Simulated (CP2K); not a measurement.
LaS:

```xyz
2
Lattice="4.1394 0.0000 0.0000 2.0697 3.5848 0.0000 2.0697 1.1949 3.3798" Properties=species:S:1:pos:R:3 pbc="T T T"
La    0.0000    0.0000    0.0000
S     4.1394    2.3899    1.6899
```

| Item | Value |
| --- | --- |
| Program | CP2K 2026.2 |
| Task | single point |
| Functional | PBE |
| Potentials or basis | GTH_POTENTIALS La GTH-PBE-q11; POTENTIAL_UZH S GTH-PBE-q6; TZVP-MOLOPT-SR-GTH, TZVP-MOLOPT-PBE-GTH basis |
| Density cutoff | 6123 eV |
| k mesh | 8 × 8 × 8 |
| Occupations | fermi-dirac, width 0.05 eV |
| Spin | no spin polarisation |

On this cell: pressure 1.9 GPa; largest force zero by symmetry; band gap on the k mesh none (metal or under the smearing width).

The same run follows on a disturbed copy (atoms moved at random, drawn with an rms of 0.05 Å):

```
La S
1.0
     4.13940    0.00000    0.00000
     2.06970    3.58483    0.00000
     2.06970    1.19494    3.37981
La S
1 1
Direct
  0.99622 0.01299 0.99032
  0.51666 0.49436 0.49167
```

Question: What changes?

Answer: The energy (extrapolated to zero smearing) moves by +11.0 meV/atom; pressure 2.1 GPa; largest force 0.535 eV/Å; band gap on the k mesh none (metal or under the smearing width).

Forces in eV/Å, atoms in the order of the input:
```
La   0.320 -0.427  0.031
S   -0.320  0.427 -0.031
```

Stress tensor (GPa, compression positive):
```
 2.05 -0.04  0.19
-0.04  2.03  0.04
 0.19  0.04  2.15
```

Caveats: the basis of atomic orbitals isn't converged, which shifts pressures, moduli and gaps.

Time and hardware: of two timed runs behind this (PBE single point; inputs of 2 atoms), the shorter took 71 s of wall time and the longer 90 s, on one thread of Arm Neoverse V2. Launch command: `OMP_NUM_THREADS=1 cp2k.psmp -i las_scf.inp -o las_scf.out`. The hosts were shared with other jobs.
